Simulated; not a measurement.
The cell is a 10-atom cell of Al2O3 (Cmc2_1) from a materials database; cell and atoms were relaxed with r2SCAN. It is orthorhombic, Cmc2_1 (No. 36); conventional cell a = 9.669 Å, b = 5.510 Å, c = 4.929 Å, 13.13 Å³ an atom. Around Al lie 4 O at 1.68–1.80 Å; around O lie 2 Al at 1.68 Å; around O lie 3 Al at 1.79–1.80 Å.

3 runs of the program on this cell differ in the functional (and in the settings that go with it). Levels are in eV from each run's valence top; v1 is the last filled band, c1 the first empty one.

Run A, mean stress 0.0 GPa (compression positive):

| point | v5 | v3 | v1 | c1 | c2 | c3 |
| --- | --- | --- | --- | --- | --- | --- |
| Γ | -1.45 | -0.48 | 0.00 | 4.97 | 9.46 | 9.70 |
| Y | -1.19 | -0.61 | -0.21 | 6.94 | 7.79 | 9.46 |
| F₀ | -1.41 | -0.38 | -0.27 | 7.69 | 8.01 | 8.30 |
| Z | -1.65 | -0.45 | -0.15 | 7.44 | 7.44 | 9.10 |

Run B, mean stress -0.1 GPa (compression positive):

| point | v5 | v3 | v1 | c1 | c2 | c3 |
| --- | --- | --- | --- | --- | --- | --- |
| Γ | -1.49 | -0.49 | 0.00 | 6.82 | 11.28 | 11.53 |
| Y | -1.23 | -0.63 | -0.21 | 8.81 | 9.72 | 11.35 |
| F₀ | -1.47 | -0.39 | -0.28 | 9.58 | 9.91 | 10.25 |
| Z | -1.70 | -0.45 | -0.16 | 9.34 | 9.34 | 10.88 |

Run C, mean stress 0.0 GPa (compression positive):

| point | v5 | v3 | v1 | c1 | c2 | c3 |
| --- | --- | --- | --- | --- | --- | --- |
| Γ | -1.49 | -0.48 | 0.00 | 6.06 | 10.51 | 10.76 |
| Y | -1.23 | -0.62 | -0.21 | 8.03 | 8.95 | 10.58 |
| F₀ | -1.47 | -0.39 | -0.28 | 8.80 | 9.14 | 9.47 |
| Z | -1.70 | -0.44 | -0.15 | 8.57 | 8.57 | 10.10 |

Question: Match the runs to r2SCAN, HSE06, PBE0.

Answer: A is r2SCAN, B is PBE0, C is HSE06. In order of the gap: r2SCAN 4.97, HSE06 6.06, PBE0 6.82 eV.

(Simulation; spin polarisation is off.)

The stress of a hybrid is loosely converged in these runs.

Wall-clock times with 10 atoms in the input: PBE band structure, 13 s; r2SCAN single point, 14 s; PBE relaxation, 46 s; r2SCAN relaxation, 61 s; PBE0 single point, 5.1 min; HSE06 single point, 5.6 min. They ran on 4 threads of Arm Neoverse V1. Launch command: `dft run input.yaml --threads 4 --pin off --max-ram 6451MiB --backend cpu --events-out ev --progress --plain --runs-dir out`. This isn't a like-for-like benchmark. The hosts were shared, so the times are rough. The program was a development build.
